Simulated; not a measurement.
## Computed properties of Fe₃Pt

```
CELL_PARAMETERS angstrom
3.87000 0.00000 0.00000
0.00000 3.87000 0.00000
0.00000 0.00000 3.87000
ATOMIC_POSITIONS crystal
Fe 0.00000 0.50000 0.50000
Fe 0.50000 0.00000 0.50000
Fe 0.50000 0.50000 0.00000
Pt 0.00000 0.00000 0.00000
```

Atom numbers follow the list: Fe1, Fe2, Fe3, Pt4.


The magnetic state is the one reached from the start moments; no search over orders was made, so it needn't be the ground state.

Spin–orbit coupling is left out, though it moves levels of the heavy atoms by tenths of an eV or more.

Levels of theory: DFT, PBE, all-electron LAPW, scalar-relativistic; DFT, PBE, PAW with the program's default frozen-core files, scalar-relativistic; DFT, PBE, all-electron PAW with datasets made for the crystal, scalar-relativistic.

For LAPW: a Γ-centred 11×11×11 k mesh, Fermi–Dirac smearing of 0.05 eV, basis error target 1 meV/atom, spin-polarised from start moments Fe1 3, Fe2 3, Fe3 3 μB. PAW takes a cutoff of 420 eV at this cell. The crystal-made all-electron datasets (AE datasets) take a cutoff of 260 eV at this cell. The runs share mesh, smearing and spin set-up. Values come from LAPW unless marked.

```
Pressure at this cell                                                                                                  : -14.41 GPa
Band gap                                                                                                               : none: bands cross the Fermi level, a metal
Moment of the cell                                                                                                     : 9.00 μB
Moments in the spheres                                                                                                 : Fe1 2.95, Pt4 0.34 μB
Density of states at the Fermi level (0.2 eV bin)                                                                      : 5.50 states/eV per cell
Löwdin charges (with 0.87 e of the cell spilling out of the atomic basis, so their sizes and signs hang on that basis) : Fe1 0.36, Pt4 -0.21 e
Bader charges (from the PAW run)                                                                                       : Fe1 +0.38, Pt4 -1.13 e
Contact hyperfine fields (crystal-made datasets)                                                                       : Fe1 -30.6, Pt4 -175.1 T, core polarisation included, positive along the moment of the spin-up electrons
Volume per atom                                                                                                        : 14.49 Å³
```

Time and hardware: 3 timed runs behind this (inputs of 4 atoms) took 49 s to 3 min of wall time each, on one thread (processor not recorded). The program was a development build.
